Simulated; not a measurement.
The cell comes from COD entry 1522700, which wasn't checked; take it as a given geometry.

Input and log of a run on ZrHg3: DFT, PBE, all-electron LAPW, scalar-relativistic.

Command: `dft run input.yaml --threads 1 --pin off --max-ram 3072MiB --backend cpu --events-out ev --progress --plain --runs-dir out` The run took 3.3 min on 1 thread of Arm Neoverse V2, on a shared host.

```yaml
crystal:
  lattice:
    - [4.3652, 0.0, 0.0]
    - [0.0, 4.3652, 0.0]
    - [0.0, 0.0, 4.3652]
  atoms:
    - { symbol: Zr, position: [0.0, 0.0, 0.0] }
    - { symbol: Hg, position: [0.0, 0.5, 0.5] }
    - { symbol: Hg, position: [0.5, 0.0, 0.5] }
    - { symbol: Hg, position: [0.5, 0.5, 0.0] }
kpoints:
  mp_grid: { grid: [8, 8, 8] }
  band_path:
    path:
      - [0.0, 0.0, 0.0]
      - [0.0, 0.5, 0.0]
      - [0.5, 0.5, 0.0]
      - [0.0, 0.0, 0.0]
      - [0.5, 0.5, 0.5]
      - [0.0, 0.5, 0.0]
      - [0.5, 0.5, 0.5]
      - [0.5, 0.5, 0.0]
    npoints: 14
scf:
  occupations: { method: fermi_dirac, width: 0.05 }
hamiltonian:
  xc: pbe
  pseudopotentials: { kind: all_electron, lapw: { basis_error: 0.0005 } }
output:
  forces: true
  stress: true
  eigenvalues: true
  fatbands: true
  populations: true
  dos: { projected: true, de: 0.2, e_range: [-14, 8] }
```

What the program printed:

```
Zr: projections on atomic orbitals take those of the free atom 1s2 2s2 2p6 3s2 3p6 3d10 4s2 4p6 4d2 5s2, of charge +0.00 (hamiltonian.pseudopotentials.projection_atoms)
Hg: projections on atomic orbitals take those of the free atom 1s2 2s2 2p6 3s2 3p6 3d10 4s2 4p6 4d10 4f14 5s2 5p6 5d10 6s2, of charge +0.00 (hamiltonian.pseudopotentials.projection_atoms)
LAPW: plane waves up to 7.740 Å⁻¹, error target 5.0e-4 eV per atom; small_component_spin mean_spin; Zr in spheres of 1.543 Å, 28 of its electrons in bands, Dirac shells []; Hg in spheres of 1.543 Å, 34 of its electrons in bands, Dirac shells []
Engine: dft
Pseudopotentials: kind: all_electron
Pseudopotential: Zr, LAPW, valence charge 28, Koelling and Harmon's equation, gaussian nucleus
Pseudopotential: Hg, LAPW, valence charge 34, Koelling and Harmon's equation, gaussian nucleus
Functional definition: PBE
  parameter kappa = 0.804
  parameter beta = 0.06672455060314922
  exchange = pbe_x(kappa = kappa, mu = beta*pi^2/3)
  correlation = pbe_c(beta = beta)
Crystal: 4 atoms, lattice volume = 83.179 Å³
Basis set: ecut = 228.22320577763762 eV, 619 PW (Γ), exchange–correlation at level 2
Bands: 78, of which v1, the nominal top of the filled ones, is band 65 counted from 1 (64 counted from 0)
Symmetry: 48 space group operations
Space group: Pm-3m (ITA 221), of the structure as read, at distance tolerance 4.4e-5 Å
k-points: 35 of 512
Non-local potential: Zr, projectors of the file, none
Non-local potential: Hg, projectors of the file, none
Initial density: superposition of atomic densities (chi_scale 0.1, normalization cell, long waves kept (reshape's long-wave potential 0.00 eV rms))
Initial wavefunctions: plane waves of lowest kinetic energy (no species holds an atomic orbital)
Functional: x = pbe(κ = 0.804, μ = 0.2195149727645171), c = pbe(β = 0.06672455060314922)
iter 1 solved again at ethr=1.25e-3 eV; its pass at ethr=1.00e-1 eV (dr2=1.63e0 eV) is discarded
SCF iter   1: F=—  HF=-1699417.870484 eV  |F-HF|=—  |Δ(HF+E_count)|=         —  Δρ=2.51e-2  dr2=1.63e0  ethr=1.25e-3  ⟨swp⟩=2.1  Hψ=16327  notcnv=0
preconditioner: auto → Kerker (q_TF=auto, 2.939 Å⁻¹)  [metal: Δε(μ)=0.013 eV  Ē_g=11.434 eV  σ=0.050 eV  W_gap=0.06  n_scr=32 (ndim 8)  ℏωp=25.8 eV  f_vac=0.006  D(μ)=3.64/eV (n_scr^D=26)]
iter 2 solved again at ethr=1.22e-4 eV; its pass at ethr=1.25e-3 eV (dr2=1.58e-1 eV) is discarded
SCF iter   2: F=—  HF=-1699417.065987 eV  |F-HF|=—  |Δ(HF+E_count)|=   8.04e-1  Δρ=9.73e-3  dr2=1.58e-1  ethr=1.22e-4  ⟨swp⟩=2.0  Hψ=13957  notcnv=0
SCF iter   3: F=—  HF=-1699416.977072 eV  |F-HF|=—  |Δ(HF+E_count)|=   8.89e-2  Δρ=9.33e-3  dr2=2.37e-1  ethr=1.22e-4  ⟨swp⟩=2.0  Hψ=8234  notcnv=0
SCF iter   4: F=—  HF=-1699416.932471 eV  |F-HF|=—  |Δ(HF+E_count)|=         —  Δρ=5.31e-3  dr2=7.69e-2  ethr=1.22e-4  ⟨swp⟩=2.0  Hψ=7751  notcnv=0
the basis was enlarged: its passes take 321.6 KiB over the memory plan, 1 of 1 planned eigensolver slots
SCF iter   5: F=—  HF=-1699416.911168 eV  |F-HF|=—  |Δ(HF+E_count)|=   2.13e-2  Δρ=1.72e-3  dr2=7.90e-3  ethr=5.92e-5  ⟨swp⟩=2.1  Hψ=7942  notcnv=0
SCF iter   6: F=—  HF=-1699416.909151 eV  |F-HF|=—  |Δ(HF+E_count)|=   2.02e-3  Δρ=4.76e-4  dr2=3.01e-4  ethr=6.08e-6  ⟨swp⟩=2.1  Hψ=7968  notcnv=0
SCF iter   7: F=—  HF=-1699416.909080 eV  |F-HF|=—  |Δ(HF+E_count)|=   7.06e-5  Δρ=3.03e-4  dr2=9.04e-5  ethr=2.31e-7  ⟨swp⟩=2.0  Hψ=7968  notcnv=0
SCF iter   8: F=—  HF=-1699416.909114 eV  |F-HF|=—  |Δ(HF+E_count)|=   3.43e-5  Δρ=1.16e-4  dr2=1.52e-5  ethr=6.95e-8  ⟨swp⟩=3.0  Hψ=8017  notcnv=0
SCF iter   9: F=—  HF=-1699416.909124 eV  |F-HF|=—  |Δ(HF+E_count)|=   1.01e-5  Δρ=4.89e-5  dr2=4.44e-6  ethr=1.17e-8  ⟨swp⟩=3.0  Hψ=8124  notcnv=0
SCF iter  10: F=—  HF=-1699416.909123 eV  |F-HF|=—  |Δ(HF+E_count)|=   1.28e-6  Δρ=1.42e-5  dr2=1.99e-7  ethr=3.42e-9  ⟨swp⟩=2.1  Hψ=7972  notcnv=0
SCF iter  11: F=-1699416.909123 eV  HF=-1699416.909123 eV  |F-HF|=3.03e-9  |Δ(HF+E_count)|=   3.40e-8  Δρ=6.70e-6  dr2=4.27e-8  ethr=1.53e-10  ⟨swp⟩=2.0  Hψ=7968  notcnv=0
SCF 1 converged in 11 iterations: F = -1699416.909123 eV  dr2 = 4.27e-8
NSCF: frozen V_eff on 99 k-points
SCF converged after 11 iterations
Free energy (F): -1699416.909123 eV
Harris-Foulkes:  -1699416.909123 eV  (|F-HF|=3.03e-9)
Internal energy: -1699416.876586 eV  (E = F + TS)
E sigma→0 (E₀):  -1699416.892854 eV
Entropy (-TS):   -0.032537 eV (-8.134 meV/atom)
Fermi energy:    20.350463 eV
--- Per-component energies (eV) ---
  E_band       = -7175.746227
  E_kinetic    = 1933349.456153
  E_xc         = -33520.043324
  E_electrostatic = -3599246.289415  (all electrons and nuclei)
  E_smearing   = -0.032537  (= −TS)
  E_closure    = 0.000000  (closes the sum)
  E_atoms      = -1699408.828773  (free atoms, spherical and without spin; not in F)
  Σ components = -1699416.909123   (vs F -1699416.909123, Δ=0.00e0)
  Basis errors (estimates in eV, not in F): energy 1.1e-4 per atom: plane waves 8.2e-5 (4.1e-5 summed), levels above the bands 6.8e-97, relativity 1.4e-8, radial functions 2.5e-5, core shells 3.6e-7; eigenvalues (radial functions only) 1.9e-6; not estimated: angular momenta, meshes, grids; target (lapw.basis_error) 5.0e-4; muffin-tin radii Zr 1.543 Å, Hg 1.543 Å
--- Forces (eV/Å), atoms counted from 1 ---
  atom   1  Zr    -0.00000000    -0.00000000    -0.00000000
  atom   2  Hg    -0.00000000    -0.00000000    -0.00000000
  atom   3  Hg    -0.00000000     0.00000000     0.00000000
  atom   4  Hg     0.00000000    -0.00000000     0.00000000
  max |Σ_I F_I| component: 1.45e-30 eV/Å
--- Stress (GPa, compression-positive) ---
        5.412617       0.000000       0.000000
        0.000000       5.412617       0.000000
        0.000000       0.000000       5.412617
  P = ⅓ Tr σ = 5.4126 GPa (54.126 kbar)
--- Band table (eV; the first three rows and the last of 35) ---
  k-point 0: bands = ["-291.9300", "-291.9300", "-291.9300", "-149.0869", "-149.0869", "-149.0819", "-149.0819", "-149.0819", "-94.7857", "-94.7834", "-94.7834", "-72.7582", "-72.7582", "-72.7582", "-72.7582", "-72.7582", "-72.7582", "-72.7574", "-72.7574", "-72.7574", "-72.7551", "-72.7550", "-72.7550", "-72.7470", "-72.7470", "-72.7470", "-72.7470", "-72.7470", "-72.7470", "-72.7412", "-72.7412", "-72.7412", "-43.2375", "-43.2375", "-43.2375", "-43.2200", "-43.2200", "-43.2200", "-43.1875", "-43.1875", "-43.1875", "-28.9476", "-6.9676", "-6.9676", "-6.9676", "10.8223", "11.9134", "12.0202", "12.0202", "12.0202", "12.1415", "12.1415", "13.2968", "13.2968", "13.2968", "13.9354", "13.9354", "14.3628", "14.5878", "14.5878", "14.5878", "19.4527", "19.4527", "20.4243", "20.4243", "20.4243", "22.5246", "22.5246", "22.5246", "24.5950", "24.5950", "26.6593", "27.1043", "27.1043", "27.1043", "29.5833", "29.5833", "29.5833"]
  k-point 1: bands = ["-291.9300", "-291.9300", "-291.9300", "-149.0869", "-149.0869", "-149.0819", "-149.0819", "-149.0819", "-94.7857", "-94.7834", "-94.7834", "-72.7582", "-72.7582", "-72.7582", "-72.7582", "-72.7582", "-72.7582", "-72.7574", "-72.7574", "-72.7574", "-72.7551", "-72.7550", "-72.7550", "-72.7470", "-72.7470", "-72.7470", "-72.7470", "-72.7470", "-72.7470", "-72.7412", "-72.7412", "-72.7412", "-43.2367", "-43.2367", "-43.2362", "-43.2202", "-43.2202", "-43.2200", "-43.1889", "-43.1882", "-43.1882", "-28.9474", "-6.9723", "-6.9680", "-6.9680", "10.9701", "11.9824", "12.0499", "12.0849", "12.0849", "12.1840", "12.2232", "13.2623", "13.3141", "13.3141", "13.8803", "13.9386", "14.3077", "14.4445", "14.4445", "14.5879", "18.3015", "19.5004", "20.3749", "20.3749", "21.0703", "22.5028", "22.6559", "22.6559", "23.8152", "24.9353", "27.0701", "27.3021", "27.3021", "27.8202", "29.0147", "29.4975", "29.4975"]
  k-point 2: bands = ["-291.9300", "-291.9300", "-291.9300", "-149.0869", "-149.0869", "-149.0819", "-149.0819", "-149.0819", "-94.7854", "-94.7837", "-94.7834", "-72.7582", "-72.7582", "-72.7582", "-72.7582", "-72.7582", "-72.7582", "-72.7574", "-72.7574", "-72.7574", "-72.7551", "-72.7550", "-72.7550", "-72.7470", "-72.7470", "-72.7470", "-72.7470", "-72.7470", "-72.7470", "-72.7412", "-72.7412", "-72.7412", "-43.2344", "-43.2344", "-43.2324", "-43.2208", "-43.2208", "-43.2201", "-43.1928", "-43.1898", "-43.1898", "-28.9470", "-6.9837", "-6.9687", "-6.9687", "11.3814", "12.1293", "12.1685", "12.2742", "12.2742", "12.3129", "12.4490", "13.1709", "13.3497", "13.3497", "13.7345", "13.9374", "14.0880", "14.0880", "14.1560", "14.5882", "16.6735", "19.6542", "20.1808", "20.1808", "21.5247", "22.4514", "22.5690", "23.1688", "23.1688", "25.3326", "27.2907", "27.2907", "27.9275", "28.6030", "28.8027", "29.7916", "29.7916"]
  k-point 34: bands = ["-291.9300", "-291.9300", "-291.9300", "-149.0869", "-149.0869", "-149.0819", "-149.0819", "-149.0819", "-94.7841", "-94.7841", "-94.7841", "-72.7582", "-72.7582", "-72.7582", "-72.7581", "-72.7581", "-72.7581", "-72.7574", "-72.7573", "-72.7573", "-72.7551", "-72.7551", "-72.7551", "-72.7470", "-72.7470", "-72.7470", "-72.7470", "-72.7470", "-72.7470", "-72.7413", "-72.7413", "-72.7411", "-43.2406", "-43.2406", "-43.2406", "-43.2354", "-43.2049", "-43.2049", "-43.2049", "-43.1823", "-43.1823", "-28.9456", "-6.9858", "-6.9858", "-6.9858", "11.8951", "11.8951", "11.8951", "12.0600", "12.8659", "12.8659", "12.8659", "13.3642", "13.3642", "13.3642", "13.5411", "13.5411", "14.4036", "14.4036", "14.4036", "17.6809", "17.6809", "17.6809", "18.1733", "19.1032", "19.1032", "19.1032", "22.6015", "22.6015", "24.4478", "24.4478", "24.4478", "24.9922", "32.0468", "32.0468", "32.0468", "32.3571", "32.8973"]
--- Löwdin populations: 4 sites ---
  site symbol       q [e]
     0     Zr     40.6888
     1     Hg     79.3241
     2     Hg     79.3241
     3     Hg     79.3241
  spilling = 0.004782 (of n_electrons = 280.000000)
```
